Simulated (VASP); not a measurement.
The system is ZrSeS.

```
Zr Se S
1.0
     3.75002    0.00000    0.00000
    -1.87501    3.24762    0.00000
     0.00000    0.00000    6.23482
Zr Se S
1 1 1
Cartesian
  1.8750 1.0825 0.0780
  0.0000 2.1651 4.6972
  0.0000 0.0000 1.4596
```

The cell comes from a database or a generator and needn't be the stable form of this composition.

- Program: VASP 6.6.1
- Task: relaxation of cell and atoms
- Functional: PBE
- Dispersion: D3(BJ)
- Potentials or basis: VASP PAW PBE potentials, release 64 (Zr_sv, Se, S)
- Cutoff: 600 eV
- k mesh: 9 × 9 × 6
- Occupations: gaussian, width 0.02 eV
- Spin: no spin polarisation

At the start: pressure -1.8 GPa; volume 25.31 Å³/atom.

**Question.** Where does the relaxation end?

**Answer.** Over 11 steps the energy falls by 16.3 meV/atom and the volume is 23.09 Å³/atom (-8.8 %); space group P3m1 (No. 156, to 0.05 Å).

The path:
```tsv
step	energy change (eV)	largest force (eV/Å)	pressure (GPa)	volume (Å³)
1	0.0000	0.1637	-1.77	75.93
2	-0.0085	0.4897	1.48	72.89
3	-0.0127	0.3625	0.25	73.98
4	-0.0214	0.2387	0.02	73.50
5	-0.0244	0.1641	-0.23	72.98
6	-0.0320	0.0617	-0.20	72.20
7	-0.0403	0.2707	-0.02	70.45
8	-0.0471	0.1307	0.04	69.77
9	-0.0489	0.0195	0.13	69.19
10	-0.0489	0.0286	-0.18	69.40
11	-0.0490	0.0090	0.00	69.27
```

Final structure:
```xyz
3
Lattice="3.6863 0.0000 0.0000 -1.8431 3.1924 0.0000 0.0000 0.0000 5.8866" Properties=species:S:1:pos:R:3 pbc="T T T"
Zr    1.8431    1.0641    0.0799
Se    0.0000    2.1283    4.3186
S     0.0000    0.0000    1.4881
```

Timing: the PBE+D3(BJ) cell relaxation behind this (3 atoms in its input) took 21 min on one MPI rank of Intel Xeon Platinum 8488C (Sapphire Rapids). The command was `mpirun -np 1 vasp_std > vasp.out`. The host was shared with other jobs.
